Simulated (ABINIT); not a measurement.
**TlBiTe2 in ABINIT: the effect of functional**

The system is TlBiTe2.

```
CELL_PARAMETERS angstrom
2.26333 1.30673 7.70588
-2.26333 1.30673 7.70588
0.00000 -2.61347 7.70588
ATOMIC_POSITIONS crystal
Bi 0.50000 0.50000 0.50000
Tl 0.00000 0.00000 0.00000
Te 0.25000 0.25000 0.25000
Te 0.75000 0.75000 0.75000
```

Alike in all runs:

| Item | Value |
| --- | --- |
| Program | ABINIT 10.8.3 (patched build) |
| Task | band structure |
| k mesh | 7 × 7 × 7 |
| Occupations | fermi-dirac, width 0.05 eV |
| Spin | no spin polarisation |

| functional | potentials or basis | cutoff | gap on the mesh (eV) | pressure (GPa) | largest force (eV/Å) |
| --- | --- | --- | --- | --- | --- |
| PBEsol | JTH PAW PBE v2.0 | 599 eV | 0.26 | -1.8 | 0.79 |
| LDA | JTH PAW LDA v2.0 | 816 eV | 0.25 | -3.1 | 0.78 |
| r2SCAN | JTH PAW PBE v2.0 | 707 eV | ? | ? | ? |

Q: What does the run with functional r2SCAN give?

A: gap on the mesh 0.48 eV; pressure -0.2 GPa; largest force 0.91 eV/Å.

Caveats: spin-orbit coupling is left out, which as a rule narrows the gap of such compounds by several tenths of an eV; the cell's inner coordinates are idealised or old, which leaves forces on the atoms; the PAW data sets were made with another functional, which shifts forces and pressure a little (some runs).

Wall time of the runs with 4 atoms in the input: PBEsol band structure, 3.7 min; LDA band structure, 5.4 min; r2SCAN band structure, 14 min. They ran on 4 MPI ranks of Arm Neoverse V2. Launch command: `mpirun --bind-to none -np 4 abinit run.abi > log 2>&1`. Each time covers all that its run computed. The hosts were shared with other jobs.
